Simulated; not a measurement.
BeB2: convergence with k mesh

Input of the first run (k mesh 3 × 3 × 3); the others differ in this setting and in those tied to it:

File input.yaml:

```yaml
crystal:
  lattice:
    - [2.9296904481, 0.0, 0.0]
    - [-1.464845224, 2.5371863533, 0.0]
    - [0.0, 0.0, 2.877335]
  atoms:
    - { symbol: B, position: [0.653201, 0.310927, 0.486117] }
    - { symbol: B, position: [0.322514, 0.674724, 0.498639] }
    - { symbol: Be, position: [-0.002868, -0.021969, 0.011872] }
hamiltonian:
  xc: pbesol
  pseudopotentials: { kind: paw }
kpoints:
  mp_grid: { grid: [3, 3, 3] }
scf:
  occupations: { method: gaussian, width: 0.1 }
output:
  forces: true
  stress: true
  eigenvalues: true
```

Potentials or basis: built-in PAW.

Command:

```console
$ dft run input.yaml --threads 2 --pin off --max-ram 5632MiB --backend cpu --events-out ev --progress --plain --runs-dir out
```

The cell isn't the ideal one: atoms moved at random, drawn with an rms of 0.05 Å.

The cell comes from a database or a generator and needn't be the stable form of this composition.

Hardware: 2 threads of Arm Neoverse V2, on a shared host.

Task: The values tried are 3 × 3 × 3, 4 × 4 × 4, 5 × 5 × 4, 6 × 6 × 5, 8 × 8 × 7, 9 × 9 × 8, 12 × 12 × 10, 14 × 14 × 13, 17 × 17 × 15, loosest first. From which on does the energy stay within 1 meV/atom of the tightest run that finished?

Result: From 9 × 9 × 8 on.

```csv
k mesh,"energy less the tightest run, at zero smearing (meV/atom)",pressure (GPa),largest force (eV/Å),SCF cycles,CPU time (s),peak memory (GiB)
3 × 3 × 3,116.01,-1.35,1.091,6,0.55,0.23
4 × 4 × 4,-31.05,-2.31,1.093,6,0.82,0.25
5 × 5 × 4,5.81,-0.78,1.155,6,1.1,0.25
6 × 6 × 5,-16.61,-1.15,1.817,6,1.7,0.27
8 × 8 × 7,8.36,-0.82,1.569,6,3.7,0.32
9 × 9 × 8,-0.87,-1.03,1.562,6,5.2,0.35
12 × 12 × 10,-0.48,-0.93,1.566,6,11,0.46
14 × 14 × 13,-0.11,-0.99,1.556,6,20,0.6
17 × 17 × 15,0.00,-0.96,1.534,6,34,0.85
```

Against the tightest run, the pressure stays within 0.1 GPa from 9 × 9 × 8 on. Not settled before the last step: the largest force (to 0.005 eV/Å). Meshes of other sizes hit other points, so gaps and Fermi surfaces needn't settle smoothly. The tightest run that finished is the yardstick and may itself not be fully converged.

Caveat, for the tightest run too: the PAW data sets come from PBE, with cores solved anew for the run's functional, which leaves a small shift of forces and pressure.
